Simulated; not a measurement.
A relaxation computed with an electronic-structure code, from input to last step.

```yaml
crystal:
  lattice:
    - [5.05213245, -2.94473058, 0.0]
    - [5.05213245, 2.94473058, 0.0]
    - [0.0, 0.0, 4.93297343]
  atoms:
    - { symbol: Ni, position: [0.70260317, 0.59032268, 0.88669289] }
    - { symbol: Ni, position: [0.40967732, 0.29739683, 0.88669289] }
    - { symbol: Ni, position: [0.29739683, 0.40967732, 0.38669289] }
    - { symbol: Ni, position: [0.59032268, 0.70260317, 0.38669289] }
    - { symbol: Ni, position: [0.05310332, 0.94689668, 0.3569068] }
    - { symbol: Ni, position: [0.94689668, 0.05310332, 0.8569068] }
    - { symbol: P, position: [0.97270591, 0.34738565, 0.54966276] }
    - { symbol: P, position: [0.65261435, 0.02729409, 0.54966276] }
    - { symbol: P, position: [0.02729409, 0.65261435, 0.04966276] }
    - { symbol: P, position: [0.34738565, 0.97270591, 0.04966276] }
    - { symbol: P, position: [0.31177745, 0.68822255, 0.69908192] }
    - { symbol: P, position: [0.68822255, 0.31177745, 0.19908192] }
basis:
  ecutwfc: 420
kpoints:
  mp_grid: { grid: [4, 4, 4] }
hamiltonian:
  xc: pbe
scf:
  occupations: { method: gaussian, width: 0.1 }
  lower_state_search: "off"
output:
  forces: true
  stress: true
  eigenvalues: true
relax:
  adjacent_minimum: "off"
  f_tol: 0.04
  max_steps: 70
  cell: { stress_tol: 0.4 }
```

```bash
dft run input.yaml --threads 4 --pin off --max-ram 8192MiB --backend cpu --events-out ev --progress --plain --runs-dir out
```

All numbers below come from DFT PBE, scalar-relativistic, plane waves, PAW.

Of 4 frames 3 are shown, positions in Å and forces in eV/Å; the SCF threshold varies from step to step. Steps run on the plane waves of an earlier cell, with a Pulay correction in the pressure. The basis is chosen afresh for the last frame, the zero of the energies, and at times for earlier ones too; energy and pressure step there, also at an unchanged geometry. Spin polarisation was left out; whether the Ni atoms would carry moments isn't shown by this run.

```xyz
12
Lattice="5.0521 -2.9447 0.0000 5.0521 2.9447 0.0000 0.0000 0.0000 4.9330" Properties=species:S:1:pos:R:3:forces:R:3 pbc="T T T" step=1 free_energy_over_end_meV_per_atom=4.52 pressure_GPa=4.28
Ni    6.5320   -0.3306    4.3740   -0.0220   -0.1017    0.0095
Ni    3.5722   -0.3306    4.3740    0.0220   -0.1017    0.0095
Ni    3.5722    0.3306    1.9075    0.0220    0.1017    0.0095
Ni    6.5320    0.3306    1.9075   -0.0220    0.1017    0.0095
Ni    5.0521    2.6320    1.7606    0.0000   -0.1845   -0.0263
Ni    5.0521   -2.6320    4.2271    0.0000    0.1845   -0.0263
P     6.6693   -1.8414    2.7115    0.1335   -0.0745   -0.0202
P     3.4350   -1.8414    2.7115   -0.1335   -0.0745   -0.0202
P     3.4350    1.8414    0.2450   -0.1335    0.0745   -0.0202
P     6.6693    1.8414    0.2450    0.1335    0.0745   -0.0202
P     5.0521    1.1085    3.4486    0.0000    0.0357    0.0477
P     5.0521   -1.1085    0.9821    0.0000   -0.0357    0.0477
12
Lattice="5.0801 -2.9565 0.0000 5.0801 2.9565 0.0000 0.0000 0.0000 4.9475" Properties=species:S:1:pos:R:3:forces:R:3 pbc="T T T" step=2 free_energy_over_end_meV_per_atom=1.20 pressure_GPa=1.97
Ni    6.5631   -0.3359    4.3886   -0.0188   -0.0750    0.0018
Ni    3.5970   -0.3359    4.3886    0.0188   -0.0750    0.0018
Ni    3.5970    0.3359    1.9149    0.0188    0.0750    0.0018
Ni    6.5631    0.3359    1.9149   -0.0188    0.0750    0.0018
Ni    5.0801    2.6386    1.7640    0.0000   -0.1154   -0.0159
Ni    5.0801   -2.6386    4.2378    0.0000    0.1154   -0.0159
P     6.7093   -1.8496    2.7165    0.0688   -0.0325   -0.0020
P     3.4508   -1.8496    2.7165   -0.0688   -0.0325   -0.0020
P     3.4508    1.8496    0.2428   -0.0688    0.0325   -0.0020
P     6.7093    1.8496    0.2428    0.0688    0.0325   -0.0020
P     5.0801    1.1146    3.4629    0.0000    0.0303    0.0162
P     5.0801   -1.1146    0.9892    0.0000   -0.0303    0.0162
12
Lattice="5.0926 -2.9682 0.0000 5.0926 2.9682 0.0000 0.0000 0.0000 4.9706" Properties=species:S:1:pos:R:3:forces:R:3 pbc="T T T" step=4 free_energy_over_end_meV_per_atom=0.00 pressure_GPa=0.00
Ni    6.5724   -0.3432    4.4100   -0.0158   -0.0352    0.0035
Ni    3.6128   -0.3432    4.4100    0.0158   -0.0352    0.0035
Ni    3.6128    0.3432    1.9247    0.0158    0.0352    0.0035
Ni    6.5724    0.3432    1.9247   -0.0158    0.0352    0.0035
Ni    5.0926    2.6431    1.7707    0.0000   -0.0246   -0.0130
Ni    5.0926   -2.6431    4.2559    0.0000    0.0246   -0.0130
P     6.7296   -1.8558    2.7272    0.0048    0.0042   -0.0002
P     3.4557   -1.8558    2.7272   -0.0048    0.0042   -0.0002
P     3.4557    1.8558    0.2419   -0.0048   -0.0042   -0.0002
P     6.7296    1.8558    0.2419    0.0048   -0.0042   -0.0002
P     5.0926    1.1235    3.4828    0.0000    0.0240    0.0063
P     5.0926   -1.1235    0.9975    0.0000   -0.0240    0.0063
```

It took 14 s on 4 threads of Intel(R) Xeon(R) 6975P-C (Granite Rapids), on a shared host, peak memory 0.7 GiB.

The k mesh is coarse.